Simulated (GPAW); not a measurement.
The system is ZrH2.

```
CELL_PARAMETERS angstrom
0.00000 2.40923 2.40923
2.40923 0.00000 2.40923
2.40923 2.40923 0.00000
ATOMIC_POSITIONS crystal
Zr 0.00000 0.00000 0.00000
H 0.25000 0.25000 0.25000
H 0.75000 0.75000 0.75000
```

The cell is a database's computed one.

```yaml
Program: GPAW 26.7.0
Task: single point
Functional: PBE
Potentials_or_basis: GPAW PAW data sets (gpaw-data 1.2.1)
Cutoff: 600 eV
Basis: pw
k_mesh: 10 × 10 × 10
Occupations: fermi-dirac, width 0.05 eV
Spin: no spin polarisation
```

On this cell: pressure -1.6 GPa; largest force zero by symmetry; band gap on the k mesh none (metal or under the smearing width).

The same run follows on a disturbed copy (atoms moved at random, drawn with an rms of 0.05 Å):

```
CELL_PARAMETERS angstrom
0.00000 2.40923 2.40923
2.40923 0.00000 2.40923
2.40923 2.40923 0.00000
ATOMIC_POSITIONS crystal
Zr 0.00908 0.98906 0.99381
H 0.24951 0.25506 0.25032
H 0.75775 0.74957 0.73269
```

Q: What changes?

A: The energy (extrapolated to zero smearing) moves by +3.4 meV/atom; pressure -1.5 GPa; largest force 0.295 eV/Å; band gap on the k mesh none (metal or under the smearing width).

Forces in eV/Å, atoms in the order of the input:
```
Zr   0.196 -0.157  0.153
H   -0.249  0.025 -0.061
H    0.053  0.132 -0.092
```

Stress tensor (GPa, compression positive):
```
-1.49  0.10 -0.38
 0.10 -1.50 -1.22
-0.38 -1.22 -1.50
```

Of two timed runs behind this (PBE single point; inputs of 3 atoms), the shorter needed 12 s of wall time and the longer 1.9 min, on one thread of Arm Neoverse V1. The hosts were shared, so the times are rough.
